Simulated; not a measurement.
Crystal: TiAu.

```
Au Ti
1.0
     2.98648    0.00000    0.00000
    -1.49324    2.58636    0.00000
     0.00000    0.00000    4.55402
Au Ti
1 1
Cartesian
  0.0000 1.7242 2.2770
  0.0000 0.0000 0.0000
```

Measurements of this composition are mostly on another form, of space group No. 51.

Program: an electronic-structure code. Alike in all runs: task single point; potentials or basis built-in PAW; cell as given; cutoff (eV) 420; smearing fermi-dirac 0.05 eV; the mesh is coarse, so values aren't converged.

Order these runs on this cell by their pressure, lowest first.
A. level PBEsol0; spin off; k mesh 5 × 5 × 3
B. level PBE0; spin SOC, no magnetisation; k mesh 4 × 4 × 3
C. level B3LYP; spin off; k mesh 5 × 5 × 3

A (-8.2 GPa), B (-4.8 GPa), C (2.1 GPa).

Caveats: all runs use coarse meshes; the PAW data sets come from PBE, with cores solved anew for the run's functional, which leaves a small shift of forces and pressure; the thresholds are loose for stress.

Cost: 3 timed runs behind this (inputs of 2 atoms) needed 9.1 to 31 s of wall time each, on 2 threads of AMD EPYC 7R13 (Zen 3) or Arm Neoverse V2, plus one NVIDIA H100 GPU for 2 of the runs. The hosts were shared with other jobs. The program was a development build.
